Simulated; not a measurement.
# ThNi2B2C (I4/mmm): how the settings move a calculation

Question: which choices in the input matter for ThNi2B2C (I4/mmm)?

Computed with an electronic-structure code (reference: DFT PBE, scalar-relativistic, plane waves, PAW, unless a step's input says otherwise).

11 further runs of the same task are left out: 4 that didn't finish, 7 set aside as unsound or not needed.

### 1 The starting structure

The structure is tetragonal, space group I4/mmm (No. 139). Conventional cell: a = 3.706 Å, b = 3.706 Å, c = 10.100 Å, α = 90.00°, β = 90.00°, γ = 90.00°. B (site symmetry 4mm) is surrounded by 1 C at 1.51 Å and 4 Ni at 2.11 Å. C (site symmetry 4/mmm) has 2 B at 1.51 Å as nearest neighbours. Ni (site symmetry -4m2) is surrounded by 4 B at 2.11 Å. Th (site symmetry 4/mmm) has 4 C at 2.62 Å as nearest neighbours.

Structure file:

```xyz
6
Lattice="-1.8530 1.8530 5.0501 1.8530 -1.8530 5.0501 1.8530 1.8530 -5.0501" Properties=species:S:1:pos:R:3 pbc="T T T"
B     0.0000    0.0000    1.5078
B     0.0000    0.0000    8.5925
C     0.0000    0.0000    0.0000
Ni    0.0000    1.8530    2.5251
Ni    1.8530    0.0000    2.5251
Th    0.0000    0.0000    5.0501
```

### 2 The reference run

Input file input.yaml:

```yaml
crystal:
  lattice:
    - [-1.8530110309, 1.8530110309, 5.0501319864]
    - [1.8530110309, -1.8530110309, 5.0501319864]
    - [1.8530110309, 1.8530110309, -5.0501319864]
  atoms:
    - { symbol: B, position: [0.1492827084, 0.1492827084, 0.0] }
    - { symbol: B, position: [0.8507172916, 0.8507172916, 0.0] }
    - { symbol: C, position: [0.0, 0.0, 0.0] }
    - { symbol: Ni, position: [0.75, 0.25, 0.5], spin: 0.05 }
    - { symbol: Ni, position: [0.25, 0.75, 0.5], spin: -0.05 }
    - { symbol: Th, position: [0.5, 0.5, 0.0] }
basis:
  ecutwfc: 420
  ecutrho_ratio: 4
kpoints:
  mp_grid: { grid: [10, 10, 10] }
hamiltonian:
  xc: pbe
scf:
  occupations: { method: gaussian, width: 0.05 }
output:
  forces: true
  stress: true
  eigenvalues: true
  populations: true
magnetization:
  spin_polarized: true
relax:
  f_tol: 0.01
  max_steps: 40
  cell: { stress_tol: 0.1, fix: [volume] }
```

Launch:

```bash
$ dft run input.yaml --threads 8 --pin off --max-ram 12288MiB --backend cpu --events-out ev --progress --plain --runs-dir out
```

The main lines of its log:

```text
[...]
Basis set: ecut = 420 eV, 1349 PW (Γ), FFT grids on a1+a3, a2+a3, a3, exchange–correlation on 50×50×80 points (8 copies of the dense FFT grid, shifted against one another)
[...]
Magnetic group: BNS 139.538 (UNI 1198), of the structure as read, at distance tolerance 4.1e-5 Å
k-points: 102 of 1000 (time reversal used)
[...]
SCF iter   1: F=—  HF=-25482.244927 eV  |F-HF|=—  |Δ(HF+E_count)|=         —  Δρ=9.02e-2 (↑9.02e-2 ↓9.02e-2)  dr2=2.21e1  dr2_m=2.46e-4  M=-0.000 μB ∫|m|=0.086 μB  β_m=0.30  ethr=3.10e-3  ⟨swp⟩=5.1  Hψ=25901  notcnv=0
[...]
preconditioner: auto → Kerker (q_TF=auto, 2.648 Å⁻¹)  [metal: Δε(μ)=0.001 eV  Ē_g=8.627 eV  σ=0.050 eV  W_gap=0.02  n_scr=24 (ndim 8)  ℏωp=28.2 eV  f_vac=0.000  D(μ)=5.99/eV (n_scr^D=78)]
[...]
SCF iter   2: F=—  HF=-25476.220399 eV  |F-HF|=—  |Δ(HF+E_count)|=    6.02e0  Δρ=3.28e-2 (↑3.28e-2 ↓3.28e-2)  dr2=2.63e0  dr2_m=5.20e-4  M=-0.000 μB ∫|m|=0.072 μB  β_m=0.29  ethr=3.10e-3  ⟨swp⟩=3.1  Hψ=17084  notcnv=0  defer=422
[...]
relax step   1: F+E_penalty+E_count = -25478.86240394 eV  Δ(F+E_penalty+E_count) = +0.000e0 eV  max|allowed force component| = 2.422e-2 eV/Å  Δτ_max = 0.0000 Å  P = -0.032 GPa  Ω = 69.362 Å³  fix = [volume]  reactions: volume -0.032 GPa  (16 SCF iters, dr2 thr
[...]
relax step   2: F+E_penalty+E_count = -25478.86242214 eV  Δ(F+E_penalty+E_count) = -1.820e-5 eV  max|allowed force component| = 1.500e-2 eV/Å  Δτ_max = 0.0006 Å  P = -0.017 GPa  Ω = 69.362 Å³  fix = [volume]  reactions: volume -0.017 GPa  (8 SCF iters, dr2 thr
[...]
relax step   3: F+E_penalty+E_count = -25478.86243294 eV  Δ(F+E_penalty+E_count) = -1.079e-5 eV  max|allowed force component| = 1.607e-4 eV/Å  Δτ_max = 0.0008 Å  P = +0.005 GPa  Ω = 69.362 Å³  energy of the carried Pulay correction = +9.293e-17 eV  fix = [volu
[...]
SCF iter   3: F=—  HF=-25478.862436 eV  |F-HF|=—  |Δ(HF+E_count)|=  1.31e-10  Δρ=2.45e-7 (↑2.45e-7 ↓2.45e-7)  dr2=5.61e-11  dr2_m=2.21e-16  M=-0.000 μB ∫|m|=0.000 μB  β_m=0.65  ethr=1.00e-12  ⟨swp⟩=2.0  Hψ=9560  notcnv=0
SCF iter   4: F=-25478.862436 eV  HF=-25478.862436 eV  |F-HF|=1.46e-11  |Δ(HF+E_count)|=  4.37e-11  Δρ=1.31e-7 (↑1.31e-7 ↓1.31e-7)  dr2=2.45e-11  dr2_m=5.77e-18  M=0.000 μB ∫|m|=0.000 μB  ethr=1.00e-12  ⟨swp⟩=4.2  Hψ=26086  notcnv=0
[...]
relax step   4: F+E_penalty+E_count = -25478.86243616 eV  Δ(F+E_penalty+E_count) = -3.222e-6 eV  max|allowed force component| = 1.712e-4 eV/Å  Δτ_max = 0.0000 Å  P = +0.005 GPa  Ω = 69.362 Å³  fix = [volume]  reactions: volume +0.005 GPa  stress off target by 
[...]
SCF converged after 4 iterations
Magnetization: 0.0000 μB (29.0000 up, 29.0000 down)
[...]
Free energy (F): -25478.862436 eV
[...]
E sigma→0 (E₀):  -25478.860990 eV
[...]
Fermi energy:    16.202467 eV
[...]
  P = ⅓ Tr σ = 0.0049 GPa (0.049 kbar)
[...]
--- Relaxed structure (3 steps of the walk, 3 accepted, 1 SCFs on fresh bases) ---
[...]
```

Run time: 30 s. Hardware: 8 threads of Arm Neoverse V2, shared host; peak memory 0.79 GiB.

### 3 Variant: lower_state_search light

Input file input.yaml:

```yaml
crystal:
  lattice:
    - [-1.852680543531, 1.852680543531, 5.051933866062]
    - [1.852680543531, -1.852680543531, 5.051933866062]
    - [1.852680543531, 1.852680543531, -5.051933866062]
  atoms:
    - { symbol: B, position: [0.1491429221101, 0.1491429221101, 3.954326300228e-34] }
    - { symbol: B, position: [0.8508570778899, 0.8508570778899, 1.16246908791e-33] }
    - { symbol: C, position: [-2.671667475771e-36, 6.395592409667e-36, 6.9019440919e-36] }
    - { symbol: Ni, position: [0.75, 0.25, 0.5], spin: 0.8 }
    - { symbol: Ni, position: [0.25, 0.75, 0.5], spin: -0.8 }
    - { symbol: Th, position: [0.5, 0.5, 7.951907274178e-34] }
basis:
  ecutwfc: 420
  ecutrho_ratio: 4
kpoints:
  mp_grid: { grid: [10, 10, 10] }
hamiltonian:
  xc: pbe
scf:
  occupations: { method: gaussian, width: 0.05 }
  lower_state_search: light
output:
  forces: true
  stress: true
magnetization:
  spin_polarized: true
```

Launch:

```bash
$ dft run input.yaml --threads 8 --pin off --max-ram 12288MiB --backend cpu --events-out ev --progress --plain --runs-dir out
```

Standard output (excerpt; [...] marks lines left out):

```text
Warning: RAYON_NUM_THREADS=8 ignored (pool sized by the plan → 8); use --threads N
[...]
Pseudopotentials: kind: paw
Pseudopotential: B, paw, valence charge 3, recommended cutoff 420 eV (normal), B.paw
Pseudopotential: C, paw, valence charge 4, recommended cutoff 420 eV (normal), C.paw
Pseudopotential: Ni, paw, valence charge 18, recommended cutoff 420 eV (normal), Ni.paw
Pseudopotential: Th, paw, valence charge 12, recommended cutoff 420 eV (normal), Th.paw
Functional definition: PBE
[...]
Crystal: 6 atoms, lattice volume = 69.362 Å³
Basis set: ecut = 420 eV, 1349 PW (Γ), FFT grids on a1+a3, a2+a3, a3, exchange–correlation on 50×50×80 points (8 copies of the dense FFT grid, shifted against one another)
Bands: 36, of which v1, the nominal top of the filled ones, is band 29 counted from 1 (28 counted from 0)
Symmetry: 8 space group operations
Space group: I-4m2 (ITA 119), of the structure as read, at distance tolerance 4.1e-5 Å
Magnetic group: BNS 139.538 (UNI 1198), of the structure as read, at distance tolerance 4.1e-5 Å
k-points: 102 of 1000 (time reversal used)
[...]
Starting moments: Σ|m| = 1.6 μB on 2 of 6 sites
Starting magnetic order: antiferromagnet; an inversion exchanges its spin sublattices: spin-degenerate at every k-point
[...]
SCF iter   1: F=—  HF=-25482.346290 eV  |F-HF|=—  |Δ(HF+E_count)|=         —  Δρ=9.93e-2 (↑9.93e-2 ↓9.93e-2)  dr2=2.22e1  dr2_m=1.08e0  M=0.000 μB ∫|m|=0.573 μB  β_m=0.30  ethr=3.10e-3  ⟨swp⟩=5.1  Hψ=25893  notcnv=0  defer=2
[...]
SCF iter  15: F=-25478.862436 eV  HF=-25478.862436 eV  |F-HF|=1.06e-8  |Δ(HF+E_count)|=   1.09e-9  Δρ=2.03e-6 (↑2.03e-6 ↓2.03e-6)  dr2=1.11e-8  dr2_m=1.33e-13  M=-0.000 μB ∫|m|=0.000 μB  ethr=5.86e-11  ⟨swp⟩=2.1  Hψ=21564  notcnv=0
[...]
WARN: the starting moments were not kept: the SCF closed with an absolute magnetisation of 7.7e-7 μB, where they sum to 1.6 μB in size (2 sites). That is at most 0.1 of that sum. Measured as dr2_m measures the in/out step, that magnetisation stands 7.7e-14 eV from none, at or under the [...]
SCF converged after 15 iterations
Magnetization: -0.0000 μB (29.0000 up, 29.0000 down)
Absolute magnetization: 0.0000 μB (∫|ρ↑−ρ↓|, with the PAW one-centre terms)
Spin contamination: 0.0000 ħ² per cell (⟨S²⟩ above its minimum at these occupations)
Per-site moments (μB) at R_I (Å): [(1.1035936773282291e-9, 0.6216046477504555), (1.1035936465655091e-9, 0.6216046477504555), (-1.4695263440025099e-9, 0.6216046477504555), (2.4198023145831777e-8, 0.8722089000059835), (-5.961378444587946e-8, 0.8722089000059835), (2.4444075288528992e-9, [...]
Free energy (F): -25478.862436 eV
[...]
E sigma→0 (E₀):  -25478.860990 eV
Entropy (-TS):   -0.002893 eV (-0.482 meV/atom)
Fermi energy:    16.202455 eV
[...]
--- Forces (eV/Å), atoms counted from 1 ---
  atom   1  B      0.00000000     0.00000000     0.00018579
  atom   2  B     -0.00000000     0.00000000    -0.00018579
  atom   3  C     -0.00000000     0.00000000     0.00000000
  atom   4  Ni     0.00000000     0.00000000     0.00000000
  atom   5  Ni    -0.00000000    -0.00000000    -0.00000000
  atom   6  Th    -0.00000000     0.00000000    -0.00000000
[...]
--- Stress (GPa, compression-positive) ---
        0.005837       0.000000      -0.000000
        0.000000       0.005837       0.000000
       -0.000000       0.000000       0.004261
  P = ⅓ Tr σ = 0.0053 GPa (0.053 kbar)
--- Band table (eV; the first three rows and the last of 204) ---
[...]
```

It took 26 s on 8 threads of Arm Neoverse V2, shared host; peak memory 0.91 GiB.

The changed input (search for lower states) leaves the energy the same to the digits printed.

### 4 Variant: occupations.width 0.01, lower_state_search light

Input file input.yaml:

```yaml
crystal:
  lattice:
    - [-1.852680543531, 1.852680543531, 5.051933866062]
    - [1.852680543531, -1.852680543531, 5.051933866062]
    - [1.852680543531, 1.852680543531, -5.051933866062]
  atoms:
    - { symbol: B, position: [0.1491429221101, 0.1491429221101, 3.954326300228e-34] }
    - { symbol: B, position: [0.8508570778899, 0.8508570778899, 1.16246908791e-33] }
    - { symbol: C, position: [-2.671667475771e-36, 6.395592409667e-36, 6.9019440919e-36] }
    - { symbol: Ni, position: [0.75, 0.25, 0.5], spin: 0.8 }
    - { symbol: Ni, position: [0.25, 0.75, 0.5], spin: -0.8 }
    - { symbol: Th, position: [0.5, 0.5, 7.951907274178e-34] }
basis:
  ecutwfc: 420
  ecutrho_ratio: 4
kpoints:
  mp_grid: { grid: [10, 10, 10] }
hamiltonian:
  xc: pbe
scf:
  occupations: { method: gaussian, width: 0.01 }
  lower_state_search: light
output:
  forces: true
  stress: true
magnetization:
  spin_polarized: true
```

Launch:

```bash
$ dft run input.yaml --threads 8 --pin off --max-ram 12288MiB --backend cpu --events-out ev --progress --plain --runs-dir out
```

Standard output (excerpt; [...] marks lines left out):

```text
Warning: RAYON_NUM_THREADS=8 ignored (pool sized by the plan → 8); use --threads N
[...]
Pseudopotentials: kind: paw
Pseudopotential: B, paw, valence charge 3, recommended cutoff 420 eV (normal), B.paw
Pseudopotential: C, paw, valence charge 4, recommended cutoff 420 eV (normal), C.paw
Pseudopotential: Ni, paw, valence charge 18, recommended cutoff 420 eV (normal), Ni.paw
Pseudopotential: Th, paw, valence charge 12, recommended cutoff 420 eV (normal), Th.paw
Functional definition: PBE
[...]
Crystal: 6 atoms, lattice volume = 69.362 Å³
Basis set: ecut = 420 eV, 1349 PW (Γ), FFT grids on a1+a3, a2+a3, a3, exchange–correlation on 50×50×80 points (8 copies of the dense FFT grid, shifted against one another)
Bands: 36, of which v1, the nominal top of the filled ones, is band 29 counted from 1 (28 counted from 0)
Symmetry: 8 space group operations
Space group: I-4m2 (ITA 119), of the structure as read, at distance tolerance 4.1e-5 Å
Magnetic group: BNS 139.538 (UNI 1198), of the structure as read, at distance tolerance 4.1e-5 Å
[...]
WARN: the starting moments were not kept: the SCF closed with an absolute magnetisation of 1.8e-6 μB, where they sum to 1.6 μB in size (2 sites). That is at most 0.1 of that sum. Measured as dr2_m measures the in/out step, that magnetisation stands 6.0e-13 eV from none, at or under the [...]
Spin contamination: 0.0000 ħ² per cell (⟨S²⟩ above its minimum at these occupations)
Per-site moments (μB) at R_I (Å): [(-4.439755845023835e-9, 0.6216046477504555), (-4.4397557822663605e-9, 0.6216046477504555), (3.5226184116776155e-9, 0.6216046477504555), (2.1413205894514827e-7, 0.8722089000059835), (-2.1306865495278912e-7, 0.8722089000059835), (2.137397590486466e-9, [...]
Free energy (F): -25478.861225 eV
[...]
E sigma→0 (E₀):  -25478.861176 eV
Entropy (-TS):   -0.000097 eV (-0.016 meV/atom)
Fermi energy:    16.205127 eV
[...]
--- Forces (eV/Å), atoms counted from 1 ---
  atom   1  B      0.00000000     0.00000000    -0.00796273
  atom   2  B      0.00000000     0.00000000     0.00796273
  atom   3  C     -0.00000000     0.00000000     0.00000000
  atom   4  Ni     0.00000000     0.00000000     0.00000000
  atom   5  Ni    -0.00000000    -0.00000000    -0.00000000
  atom   6  Th     0.00000000     0.00000000     0.00000000
[...]
--- Stress (GPa, compression-positive) ---
        0.037440       0.000000      -0.000000
        0.000000       0.037440       0.000000
       -0.000000      -0.000000      -0.066546
  P = ⅓ Tr σ = 0.0028 GPa (0.028 kbar)
--- Band table (eV; the first three rows and the last of 204) ---
[...]
```

It took 25 s on 8 threads of Arm Neoverse V2, shared host; peak memory 0.9 GiB.

Changing the smearing and search for lower states leaves the energy as it was (0.0 meV/atom).

### 5 Changing settings: basis.precision f64, eigensolver.kind davidson

Input file input.yaml:

```yaml
crystal:
  lattice:
    - [-1.852680543531, 1.852680543531, 5.051933866062]
    - [1.852680543531, -1.852680543531, 5.051933866062]
    - [1.852680543531, 1.852680543531, -5.051933866062]
  atoms:
    - { symbol: B, position: [0.1491429221101, 0.1491429221101, 3.954326300228e-34] }
    - { symbol: B, position: [0.8508570778899, 0.8508570778899, 1.16246908791e-33] }
    - { symbol: C, position: [-2.671667475771e-36, 6.395592409667e-36, 6.9019440919e-36] }
    - { symbol: Ni, position: [0.75, 0.25, 0.5], spin: 0.8 }
    - { symbol: Ni, position: [0.25, 0.75, 0.5], spin: -0.8 }
    - { symbol: Th, position: [0.5, 0.5, 7.951907274178e-34] }
basis:
  ecutwfc: 420
  ecutrho_ratio: 4
  precision: f64
kpoints:
  mp_grid: { grid: [10, 10, 10] }
hamiltonian:
  xc: pbe
scf:
  occupations: { method: gaussian, width: 0.05 }
  eigensolver: { kind: davidson }
output:
  forces: true
  stress: true
magnetization:
  spin_polarized: true
```

Launch:

```bash
$ dft run input.yaml --threads 8 --pin off --max-ram 12288MiB --backend cpu --events-out ev --progress --plain --runs-dir out
```

Standard output (excerpt; [...] marks lines left out):

```text
Warning: RAYON_NUM_THREADS=8 ignored (pool sized by the plan → 8); use --threads N
[...]
Pseudopotentials: kind: paw
Pseudopotential: B, paw, valence charge 3, recommended cutoff 420 eV (normal), B.paw
Pseudopotential: C, paw, valence charge 4, recommended cutoff 420 eV (normal), C.paw
Pseudopotential: Ni, paw, valence charge 18, recommended cutoff 420 eV (normal), Ni.paw
Pseudopotential: Th, paw, valence charge 12, recommended cutoff 420 eV (normal), Th.paw
Functional definition: PBE
[...]
Crystal: 6 atoms, lattice volume = 69.362 Å³
Basis set: ecut = 420 eV, 1349 PW (Γ), FFT grids on a1+a3, a2+a3, a3, exchange–correlation on 50×50×80 points (8 copies of the dense FFT grid, shifted against one another)
Bands: 36, of which v1, the nominal top of the filled ones, is band 29 counted from 1 (28 counted from 0)
Symmetry: 8 space group operations
Space group: I-4m2 (ITA 119), of the structure as read, at distance tolerance 4.1e-5 Å
Magnetic group: BNS 139.538 (UNI 1198), of the structure as read, at distance tolerance 4.1e-5 Å
[...]
WARN: the starting moments were not kept: the SCF closed with an absolute magnetisation of 3.2e-6 μB, where they sum to 1.6 μB in size (2 sites). That is at most 0.1 of that sum. Measured as dr2_m measures the in/out step, that magnetisation stands 3.7e-12 eV from none, at or under the [...]
Spin contamination: 0.0000 ħ² per cell (⟨S²⟩ above its minimum at these occupations)
Per-site moments (μB) at R_I (Å): [(2.452263979889602e-8, 0.6216046477504555), (2.452263966343678e-8, 0.6216046477504555), (-7.908385724480412e-8, 0.6216046477504555), (3.999485065568065e-7, 0.8722089000059835), (-8.316729058468195e-7, 0.8722089000059835), (1.033974788309033e-7, 1.080785454955098)]
Free energy (F): -25478.862436 eV
[...]
E sigma→0 (E₀):  -25478.860990 eV
Entropy (-TS):   -0.002893 eV (-0.482 meV/atom)
Fermi energy:    16.202469 eV
[...]
--- Forces (eV/Å), atoms counted from 1 ---
  atom   1  B     -0.00000000     0.00000000     0.00017310
  atom   2  B     -0.00000000     0.00000000    -0.00017310
  atom   3  C      0.00000000     0.00000000    -0.00000000
  atom   4  Ni     0.00000000    -0.00000000     0.00000000
  atom   5  Ni    -0.00000000     0.00000000    -0.00000000
  atom   6  Th    -0.00000000     0.00000000     0.00000000
[...]
--- Stress (GPa, compression-positive) ---
        0.005173       0.000000      -0.000000
        0.000000       0.005173      -0.000000
       -0.000000       0.000000       0.004276
  P = ⅓ Tr σ = 0.0049 GPa (0.049 kbar)
--- Band table (eV; the first three rows and the last of 204) ---
[...]
```

Run time: 48 s. Hardware: 8 threads of Arm Neoverse V2, shared host; peak memory 0.79 GiB.

The changed arithmetic precision and solver doesn't alter the result here (within 0.5 meV/atom).

### 6 All runs together

```csv
run,ending,energy change,pressure (GPa),gap (eV),force (eV/Å),cycles,time
reference,converged,0,0.0,0.00,0.00,-,30 s
1: lower_state_search light,converged,0.0 meV/atom,0.0,0.00,0.00,15,26 s
"2: occupations.width 0.01, lower_state_search light",converged,0.0 meV/atom (σ→0),0.0,0.00,0.01,14,25 s
"3: basis.precision f64, eigensolver.kind davidson",converged,0.0 meV/atom,0.0,0.00,0.00,16,48 s
```

Of the converged runs whose energies compare with the reference's, none moves it noticeably.
